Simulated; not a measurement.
Two structures of K3Sb were relaxed with r2SCAN in a plane-wave code, without spin polarisation or spin-orbit coupling; one or both may be hypothetical.

- P6_3/mmc: the symmetry is P6_3/mmc (No. 194, hexagonal); conventional cell a = 6.072 Å, c = 10.765 Å, 42.96 Å³ an atom. K is surrounded by 4 Sb at 3.58–3.94 Å and 1 K at 3.60 Å; K is surrounded by 3 Sb at 3.51 Å; Sb is surrounded by 11 K at 3.51–3.94 Å.
- Fm-3m: space group Fm-3m (No. 225), cubic; a = 8.449 Å in the conventional setting, 37.70 Å³ an atom. K has 8 K at 3.66 Å and 6 Sb at 4.22 Å; K has 4 Sb at 3.66 Å and 4 K at 3.66 Å; Sb has 14 K at 3.66–4.22 Å.

The second lies 15 meV an atom above the first.

(1) Which of the two does pressure favour?

(2) Estimate the pressure at which their enthalpies meet, taking both as rigid.

(3) What does the energy difference amount to in temperature?

Results:

(1) The denser one, Fm-3m: its volume is smaller by 42.96 − 37.70 = 5.26 Å³ an atom (12.2 %), so its enthalpy H = E + PV rises more slowly.

(2) P ≈ ΔE/ΔV = 15 meV/5.26 Å³ = 2.9 meV/Å³, and 1 meV/Å³ is 0.16022 GPa: P ≈ 0.5 GPa. It is an estimate: the open phase usually compresses more, which shrinks ΔV and raises the pressure, and barriers, vibrations and other phases are left out.

(3) ΔE/k_B = 15/0.08617 = 174 K, or 0.6 times k_B T at 300 K (a scale, not a transition temperature); as a molar quantity, 1.4 kJ per mole of atoms.

Time and hardware: 9 timed runs behind this (inputs of 4 to 8 atoms) took 5.8 to 43 s of wall time each (median 19 s), on 2 threads of AMD EPYC 7R13 (Zen 3) or Intel Xeon Platinum 8375C (Ice Lake). For example: r2SCAN single point (2 runs), 8.4 to 19 s each; r2SCAN relaxation (2 runs), 23 to 43 s each. Each time covers all that its run computed. The hosts were shared, and the program was a development build.
